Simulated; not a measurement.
La3AlN:

```
La Al N
1.0
     5.09752    0.00000    0.00000
     0.00000    5.09752    0.00000
     0.00000    0.00000    5.09752
La Al N
3 1 1
Direct
  0.50000 0.00000 0.50000
  0.00000 0.50000 0.50000
  0.50000 0.50000 0.00000
  0.00000 0.00000 0.00000
  0.50000 0.50000 0.50000
```

The cell comes from a database or a generator and needn't be the stable form of this composition.

* Program: an electronic-structure code
* Task: single point
* Functional: PBE
* Potentials or basis: built-in PAW
* Cutoff: 420 eV (not typed: the program's choice for these potentials)
* k mesh: 5 × 5 × 5
* Occupations: fermi-dirac, width 0.05 eV
* Spin: no spin polarisation

On this cell: pressure 0.0 GPa; largest force zero by symmetry; band gap on the k mesh none (metal or under the smearing width).

The same run follows on a disturbed copy (atoms moved at random, drawn with an rms of 0.05 Å):

```
CELL_PARAMETERS angstrom
5.09752 0.00000 0.00000
0.00000 5.09752 0.00000
0.00000 0.00000 5.09752
ATOMIC_POSITIONS crystal
La 0.49881 0.00094 0.49748
La 0.00001 0.49875 0.50748
La 0.50423 0.48808 0.99854
Al 0.99447 0.00300 0.00624
N 0.50324 0.51281 0.49629
```

Problem. What changes?

Solution. The energy (extrapolated to zero smearing) moves by +5.6 meV/atom; pressure 0.0 GPa; largest force 0.363 eV/Å; band gap on the k mesh none (metal or under the smearing width).

Forces in eV/Å, atoms in the order of the input:
```
La   0.012 -0.073 -0.008
La   0.049  0.155 -0.145
La  -0.063  0.289  0.103
Al   0.066 -0.031 -0.059
N   -0.064 -0.341  0.109
```

Stress tensor (GPa, compression positive):
```
 0.06 -0.03 -0.02
-0.03  0.11 -0.02
-0.02 -0.02 -0.02
```

Timing: of two timed runs behind this (PBE single point; inputs of 5 atoms), the shorter took 1.2 s of wall time and the longer 13 s, on 2 threads of Arm Neoverse V2. Launch command: `dft run input.yaml --threads 2 --pin off --max-ram 5120MiB --backend cpu --events-out ev --progress --plain --runs-dir out`. The hosts were shared with other jobs. The program was a development build.
